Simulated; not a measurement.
SrGaSiH, one cell by several methods

```
CELL_PARAMETERS angstrom
4.27024 0.00000 0.00000
-2.13512 3.69814 0.00000
0.00000 0.00000 5.10061
ATOMIC_POSITIONS crystal
Sr 0.00000 0.00000 0.00000
Ga 0.66667 0.33333 0.54940
Si 0.33333 0.66667 0.44440
H 0.66667 0.33333 0.90310
```

Atoms are numbered in the order listed.

The conventional cell has a = 4.270 Å, b = 4.270 Å, c = 5.101 Å, α = 90.00°, β = 90.00°, γ = 120.00°. Sr (atom 1) has 3 H at 2.51 Å as nearest neighbours. Ga (atom 2) has 1 H at 1.80 Å as nearest neighbours. Around Si (atom 3) lie 3 Ga at 2.52 Å. H (atom 4) is surrounded by 1 Ga at 1.80 Å.

The cell is COD entry 4124020, as deposited and not checked against the literature; nothing was relaxed. The listed cell was then made from it by scaling, straining or moving an atom.

All numbers are computed: DFT, PBEsol, PAW with the program's default frozen-core files, scalar-relativistic; DFT, PBEsol, all-electron LAPW, scalar-relativistic.

For PAW: a Γ-centred 7×7×5 k mesh, Fermi–Dirac smearing of 0.02 eV, cutoff 420 eV, no spin polarisation; the PAW files were made with PBE, and the program remakes their frozen cores for this functional. LAPW targets a basis error of 0.5 meV/atom. The runs share mesh, smearing and spin set-up. Plane-wave (PAW) pressures include the program's estimate of the Pulay term.

Stress and pressure are positive in compression.

The change that made this cell: volume scaled by 1.06.

PAW results:

```tsv
quantity	PAW
pressure (GPa)	-4.99
stress xx (GPa)	-5.33
stress zz (GPa)	-4.29
force on Sr1, z (eV/Å)	-0.022
force on Ga2, z (eV/Å)	0.091
force on Si3, z (eV/Å)	0.051
force on H4, z (eV/Å)	-0.119
band gap (eV)	0.684
```

Question: What does all-electron LAPW give for the same quantities?

Answer: 
```tsv
quantity	LAPW
pressure (GPa)	-4.99
stress xx (GPa)	-5.34
stress zz (GPa)	-4.30
force on Sr1, z (eV/Å)	-0.021
force on Ga2, z (eV/Å)	0.092
force on Si3, z (eV/Å)	0.050
force on H4, z (eV/Å)	-0.120
band gap (eV)	0.389
```

Cost: of two timed runs behind this (inputs of 4 atoms), the shorter needed 4.9 s of wall time and the longer 34 s, on one thread of Intel Xeon 6975P-C (Granite Rapids). Launch command: `dft run input.yaml --threads 1 --pin off --max-ram 4096MiB --backend cpu --events-out ev --progress --plain --runs-dir out`. The hosts were shared with other jobs. The program was a development build.
